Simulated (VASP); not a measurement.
**KYS2 under changes of volume**

One of the cells (26.054 Å³/atom); the others are scaled copies at fixed shape and fractional positions:

```
Y K S
1.0
     2.02412    1.16862    7.34298
    -2.02412    1.16862    7.34298
     0.00000   -2.33725    7.34298
Y K S
1 1 2
Direct
  0.50000 0.50000 0.50000
  0.00000 0.00000 0.00000
  0.76556 0.76556 0.76556
  0.23444 0.23444 0.23444
```

| Property | Result |
| --- | --- |
| Program | VASP 6.6.1 |
| Functional | PBE |
| Potentials or basis | VASP PAW PBE potentials, release 64 (Y_sv, K_sv, S) |
| Cutoff | 520 eV |
| k mesh | 8 × 8 × 8 |
| Occupations | fermi-dirac, width 0.05 eV |
| Spin | no spin polarisation |

```tsv
volume (Å³/atom)	energy over the lowest point (meV/atom)	pressure (GPa)	gap on the mesh (eV)	largest force (eV/Å)
24.011	?	?	?	?
24.521	17.62	3.8	2.26	0.246
25.032	7.71	2.4	2.29	0.128
26.054	0.00	0.0	2.34	0.086
26.565	1.42	-1.0	2.36	0.183
27.076	5.92	-1.9	2.37	0.273
```

Problem. What does the run at 24.011 Å³/atom give?

Solution. Energy over the lowest point 32.14 meV/atom; pressure 5.3 GPa; gap on the mesh 2.22 eV; largest force 0.374 eV/Å.

Worked out: A Birch-Murnaghan fit of order 3 (a polynomial in V^(-2/3)) to the other rows has its minimum at 26.09 Å³/atom with B0 = V·E''(V) = 54 GPa and B' = 4.2 at fixed shape and positions, which overstates the stiffness. It gives 32.12 meV/atom at 24.011 Å³/atom, against the run's 32.14, and -dE/dV = 5.3 GPa, against 5.3. A straight line through the other rows of the gap, of slope 1.14 eV per unit of ln V, extrapolates to 2.24 eV, against the run's 2.22.

Energies are extrapolated to zero smearing.

A mesh can miss the band edges. Spin-orbit coupling on Y is left out.

Cost: 6 timed runs behind this (PBE equation of state; inputs of 4 atoms) took 5.3 to 8 min of wall time each (median 7.1 min), on one MPI rank of Intel Xeon Platinum 8559C (Emerald Rapids). Launch command: `mpirun -np 1 vasp_std > vasp.out`. The hosts were shared with other jobs.
